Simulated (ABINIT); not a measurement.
Crystal: TaP.

```
CELL_PARAMETERS angstrom
-1.66250 1.66250 5.70070
1.66250 -1.66250 5.70070
1.66250 1.66250 -5.70070
ATOMIC_POSITIONS crystal
Ta 0.74958 0.74958 0.00000
Ta 0.49958 0.99958 0.50000
P 0.16642 0.16642 0.00000
P 0.91642 0.41642 0.50000
```

The cell is a database's computed one.

Base run:

```yaml
Program: ABINIT 10.8.3 (patched build)
Functional: PBE
Potentials_or_basis: JTH PAW PBE v2.0
Cutoff: 544 eV
k_mesh: 9 × 9 × 9
Occupations: fermi-dirac, width 0.05 eV
Spin: no spin polarisation
```

Its results: band gap on the k mesh none (metal or under the smearing width); pressure 1.6 GPa; largest force 0.005 eV/Å.

Question: The run is repeated on the same cell with these changes: k mesh from 9 × 9 × 9 to 4 × 4 × 4. What comes out?

Answer: Band gap on the k mesh none (metal or under the smearing width); pressure 2.1 GPa; largest force 0.034 eV/Å.

Caveats: some runs use coarse meshes.

Of two timed runs behind this (PBE single point; inputs of 4 atoms), the shorter took 27 s of wall time and the longer 2.6 min, on one thread of Intel Xeon Platinum 8581C (Emerald Rapids). Launch command: `abinit run.abi > log 2>&1`. The hosts were shared with other jobs, which can slow a run.
